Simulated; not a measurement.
Input and command of a calculation (plane waves; scalar-relativistic PAW potentials unless the input names others):

```yaml
crystal:
  lattice:
    - [-3.32517715, 4.70487966, 3.33476985]
    - [3.32517715, -4.70487966, 3.33476985]
    - [3.32517715, 4.70487966, -3.33476985]
  atoms:
    - { symbol: Ca, position: [0.7077683533, 0.4577683533, 0.25] }
    - { symbol: Ca, position: [0.2922316467, 0.5422316467, 0.75] }
    - { symbol: Ca, position: [0.7716047996, 0.0, 0.2716047996] }
    - { symbol: Ca, position: [0.2283952004, 0.5, 0.2283952004] }
    - { symbol: Ca, position: [0.2283952004, 0.0, 0.7283952004] }
    - { symbol: Ca, position: [0.7716047996, 0.5, 0.7716047996] }
    - { symbol: Si, position: [0.7514458975, 0.0014458975, 0.75] }
    - { symbol: Si, position: [0.2485541025, 0.9985541025, 0.25] }
    - { symbol: O, position: [0.0, 0.5, 0.5] }
    - { symbol: O, position: [0.5, 0.5, 0.0] }
basis:
  ecutwfc: 420
kpoints:
  mp_grid: { grid: [8, 8, 8] }
hamiltonian:
  xcs: pbe
scf:
  occupations: { method: gaussian, width: 0.01 }
  max_iter: 100
output:
  forces: true
  eigenvalues: true
  stress: true
```

```bash
dft run input.yaml --threads 2 --pin off --max-ram 5120MiB --backend cpu --events-out ev --progress --plain --runs-dir out
```

Task: Will this input run?

Result: The program refuses it, because of a misspelt key (the key hamiltonian.xc typed as xcs). With the key spelt rightly it is accepted.

Abridged log:
```
Error: YAML parse error: error: line 22 column 3: unknown field `xcs`, expected one of xc, dispersion, noncollinear_xc, pseudopotentials, hubbard, deformation_potential_offset, integrals
  --> <input>:22:3
   |
20 |   mp_grid: { grid: [8, 8, 8] }
21 | hamiltonian:
22 |   xcs: pbe
   |   ^ unknown field `xcs`, expected one of xc, dispersion, noncollinear_xc, pseudopotentials, hubbard, deformation_potential_offset, integrals
23 | scf:
24 |   occupations: { method: gaussian, width: 0.01 }
   |
```